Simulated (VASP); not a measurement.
**TiSi: single point with LDA**

Crystal: TiSi.

```xyz
2
Lattice="3.7989 0.0000 0.0000 0.0000 1.8067 2.1395 0.0000 -1.8067 2.1395" Properties=species:S:1:pos:R:3 pbc="T T T"
Ti    0.0000    0.0000    0.1919
Si    1.8995    0.0000    2.3819
```

The cell comes from a database or a generator and needn't be the stable form of this composition.

```
Program             : VASP 6.6.1
Task                : single point
Functional          : LDA
Potentials or basis : VASP PAW LDA potentials, release 64 (Ti_sv, Si)
Cutoff              : 900 eV
k mesh              : 7 × 10 × 10
Occupations         : gaussian, width 0.02 eV
Spin                : no spin polarisation
```

- Pressure: -7.8 GPa
- Largest force: 0.035 eV/Å
- Band gap on the k mesh: none (metal or under the smearing width)

Forces on the atoms (eV/Å):
```
Ti   0.000  0.000  0.035
Si   0.000  0.000 -0.035
```

Stress tensor (GPa, compression positive):
```
-7.27  0.00  0.00
 0.00 -7.88  0.00
 0.00  0.00 -8.36
```

Levels at points of the mesh, in eV from the Fermi level:
| k point | band 6 | band 7 | band 8 | band 9 | band 10 | band 11 |
| --- | --- | --- | --- | --- | --- | --- |
| (0.00, 0.00, 0.00) | -2.29 | -1.46 | -1.00 | 1.66 | 2.36 | 2.82 |
| (0.00, 0.50, 0.00) | -6.14 | -2.73 | -0.81 | 1.72 | 2.31 | 4.28 |
| (0.00, 0.50, 0.50) | -3.67 | -1.24 | -1.20 | -0.80 | -0.20 | 2.92 |

Wall time 72 s on 1 thread of AMD EPYC 7R43 64-Core Processor (Zen 3), with other jobs on the host, peak memory 0.21 GiB.
